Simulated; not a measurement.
TaNi3:

```
CELL_PARAMETERS angstrom
0.00000 2.55115 3.70454
2.54639 0.00000 3.70454
2.54639 2.55115 0.00000
ATOMIC_POSITIONS crystal
Ta 0.00000 0.00000 0.00000
Ni 0.75000 0.75000 0.75000
Ni 0.25000 0.25000 0.25000
Ni 0.50000 0.50000 0.50000
```

The cell comes from a database or a generator and needn't be the stable form of this composition.

Program: an electronic-structure code. Alike in all runs: task single point; level PBEsol; potentials or basis built-in PAW; cell as given; cutoff (eV) 420; smearing fermi-dirac 0.05 eV. Hardware: 2 threads of Arm Neoverse N1, on a shared host.

Task: Order these runs on this cell by their wall time, lowest first.
A. spin non-collinear, random start; k mesh 6 × 6 × 6
B. spin off; k mesh 8 × 8 × 8
C. spin collinear, ferromagnetic start; k mesh 8 × 8 × 8

Result: B (7.8 s), C (34 s), A (110 s).

Caveats: the starting moments weren't kept (some runs).
